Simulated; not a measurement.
The system is EuZn2P2.

```
Eu Zn P
1.0
     4.06419    0.00000    0.00000
    -2.03209    3.51969    0.00000
     0.00000    0.00000    6.91073
Eu Zn P
1 2 2
Direct
  0.00000 0.00000 0.00000
  0.33333 0.66667 0.63406
  0.66667 0.33333 0.36594
  0.33333 0.66667 0.27023
  0.66667 0.33333 0.72977
```

The cell is a database's computed one.

* Program: an electronic-structure code
* Task: relaxation of cell and atoms
* Functional: revPBE
* Potentials or basis: built-in PAW
* Cutoff: 420 eV (not typed: the program's choice for these potentials)
* k mesh: 8 × 8 × 4
* Occupations: fermi-dirac, width 0.05 eV
* Spin: collinear spin, ferromagnetic start
* Starting moments: [7.0, 0.0, 0.0, 0.0, 0.0] μB

At the start: volume 19.77 Å³/atom.

Q: How do energy, volume and symmetry change on relaxing?

A: It ends after 6 steps and the volume is 20.41 Å³/atom (+3.2 %); space group P-3m1 (No. 164, to 0.05 Å); moment 6.99 μB per cell.

Step by step:
```csv
step,energy change (eV),largest force (eV/Å),volume (Å³)
1,0.0000,0.2293,98.86
2,-0.0235,0.1198,101.26
3,-0.0264,0.0297,101.87
4,-0.0265,0.0123,102.08
5,-0.0266,0.0009,102.03
6,-0.0282,0.0007,102.03
```

Final structure:
```cif
data_structure
_symmetry_space_group_name_H-M 'P 1'
_symmetry_Int_Tables_number 1
_cell_length_a 4.1227
_cell_length_b 4.1227
_cell_length_c 6.9318
_cell_angle_alpha 90.000
_cell_angle_beta 90.000
_cell_angle_gamma 120.000
_cell_volume 102.03
loop_
_atom_site_label
_atom_site_type_symbol
_atom_site_fract_x
_atom_site_fract_y
_atom_site_fract_z
_atom_site_occupancy
Eu1 Eu 0.00000 0.00000 0.00000 1
Zn1 Zn 0.33333 0.66667 0.63450 1
Zn2 Zn 0.66667 0.33333 0.36550 1
P1 P 0.33333 0.66667 0.26745 1
P2 P 0.66667 0.33333 0.73255 1
```

Caveat: the plane-wave basis is chosen anew once the cell has moved, so the energies of steps on either side of that aren't comparable; a cell with one magnetic atom can't hold antiferromagnetic order, which such compounds often take; without U or exact exchange the f levels are misplaced, which can close gaps and shift moments and volumes; the PAW data sets come from PBE, with cores solved anew for the run's functional, which leaves a small shift of forces and pressure.

Time and hardware: the revPBE cell relaxation behind this (5 atoms in its input) took 1.7 min on 2 threads of Intel Xeon at 2.5 GHz (Skylake/Cascade Lake), with a peak memory of 0.59 GiB. The command was `dft run input.yaml --threads 2 --pin off --max-ram 5632MiB --backend cpu --events-out ev --progress --plain --runs-dir out`. The host was shared, so the time is rough. The program was a development build.
